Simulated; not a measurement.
# K4ZnAs2: input and output

The input, for the program (plane waves, PAW):

```yaml
crystal:
  lattice:
    - [2.88801527, 1.66770351, 8.99174284]
    - [-2.88827632, 1.66770351, 8.99174284]
    - [0.0002711, -3.33540702, 8.99174284]
  atoms:
    - { symbol: K, position: [0.2088, 0.2088, 0.2088] }
    - { symbol: K, position: [0.7912, 0.7912, 0.7912] }
    - { symbol: K, position: [0.38479, 0.38479, 0.38479] }
    - { symbol: K, position: [0.61521, 0.61521, 0.61521] }
    - { symbol: Zn, position: [0.0, 0.0, 0.0] }
    - { symbol: As, position: [0.08535, 0.08535, 0.08535] }
    - { symbol: As, position: [0.91465, 0.91465, 0.91465] }
  symmetry: { tolerance: 0.0003 }
kpoints:
  mp_grid: { grid: [5, 5, 5], shift: [0, 0, 0] }
  band_path:
    path:
      - [0.0, 0.0, 0.0]
      - [0.5, 0.5, 0.5]
      - [0.81036804, 0.18960391, 0.50002913]
      - [0.49995966, -0.18958878, 0.18963032]
      - [0.49997712, 1.187e-05, 1.188e-05]
      - [0.0, 0.0, 0.0]
      - [0.34475864, -0.3447898, 3.236e-05]
      - [0.65516385, 7.56e-06, 0.34482973]
      - [0.49996554, 2.9e-07, 0.50003504]
      - [0.0, 0.0, 0.0]
    npoints: 6
magnetization:
  spin_polarized: false
scf:
  occupations: { method: gaussian, width: 0.1139 }
  lower_state_search: "off"
  max_iter: 200
hamiltonian:
  pseudopotentials: { kind: paw }
  xc: r2scan
basis:
  ecutwfc: 500
  fft_grid_basis: typed
output:
  forces: true
  stress: true
  eigenvalues: true
  bader: true
  populations: true
  elf: true
  write_potential: true
  volumetric_format: npy
  dos:
    e_range: [-12, 8]
    de: 0.05
    projected: { site_lists: { As: [As], K: [K], Zn: [Zn] } }
checkpoint:
  read: saved_state
```

The run starts from an earlier solution of this cell. 

Output (shortened):

```
SCF iter   1: F=-19228.8662 eV  Δρ=6.45e-4  dr2=3.20e-4  dr2_τ=1.56e-4
SCF iter   2: F=-19228.8667 eV  Δρ=3.41e-4  dr2=1.10e-4  dr2_τ=6.07e-5
SCF iter   3: F=-19228.8668 eV  Δρ=6.78e-5  dr2=1.80e-5  dr2_τ=2.31e-6
SCF iter   4: F=-19228.8669 eV  Δρ=2.70e-5  dr2=2.37e-6  dr2_τ=1.30e-7
SCF iter   5: F=-19228.8669 eV  Δρ=1.90e-5  dr2=7.83e-7  dr2_τ=1.67e-8
SCF iter   6: F=-19228.8669 eV  Δρ=9.04e-6  dr2=1.79e-7  dr2_τ=9.92e-9
SCF iter   7: F=-19228.8669 eV  Δρ=3.50e-6  dr2=2.03e-8  dr2_τ=5.74e-9
Free energy (F): -19228.8669 eV
Harris-Foulkes:  -19228.8669 eV  (|F-HF|=2.93e-8)
Internal energy: -19228.8669 eV  (E = F + TS)
E sigma→0 (E₀):  -19228.8669 eV
Fermi energy:    4.1079 eV
--- Per-component energies (eV) ---
  E_band       = -1128.0080
  E_kinetic    = 1350.9450
  E_local      = -9859.0617  (includes V_loc(G=0)·N_el)
  E_nonlocal   = -676.2389
  E_hartree    = 4515.2734
  E_xc         = -807.5089
  E_vxc        = -967.1806  (∫ρ·V_xc dr)
  E_paw        = -8692.8015  (= ΣΔE_a)
  E_vpaw       = -63.9976  (= ΣTr[D̂ρ^β])
  E_aug_tail   =  0.0000  (compensation charges beyond the density's cutoff)
  E_vtau       = 56.9735  (kinetic-family band-sum trace: ∫τ·v_τ [+ j·A + Jᵃ·Aᵃ] dr)
  E_ewald      = -5055.5921
  E_core_change = -3.8822  (= ΣΔE_core)
  E_smearing   =  0.0000  (= −TS)
--- Forces (eV/Å), atoms counted from 1 ---
  atom   1  K      0.0000     0.0000    -0.0129
  atom   2  K      0.0000     0.0000     0.0129
  atom   3  K      0.0000     0.0000    -0.0137
  atom   4  K      0.0000     0.0000     0.0137
  atom   5  Zn     0.0000     0.0000     0.0000
  atom   6  As     0.0000     0.0000    -0.1280
  atom   7  As     0.0000     0.0000     0.1280
--- Stress (GPa, compression-positive) ---
       -0.2690       0.0000       0.0000
        0.0000      -0.2690       0.0000
        0.0000       0.0000      -0.5863
  P = ⅓ Tr σ = -0.3748 GPa (-3.748 kbar)
--- Löwdin populations: 7 sites ---
  site symbol       q [e]
     0      K      8.3353
     1      K      8.3353
     2      K      8.3973
     3      K      8.3973
     4     Zn     10.9471
     5     As     16.5451
     6     As     16.5451
  spilling = 0.0064 (of n_electrons = 78.0000)
--- Bader charges: 7 sites ---
  site symbol  charge [e]  shift [e]
     0      K      0.7589     0.0000
     1      K      0.7589     0.0000
     2      K      0.7579     0.0000
     3      K      0.7579     0.0000
     4     Zn      0.0234     0.0011
     5     As     -1.5285     0.0005
     6     As     -1.5285     0.0005
```

Origin: a database entry at a rescaled volume.

Run time: the run behind this (7 atoms in its input) took 1.9 min on one thread (processor not recorded). The program was a development build.
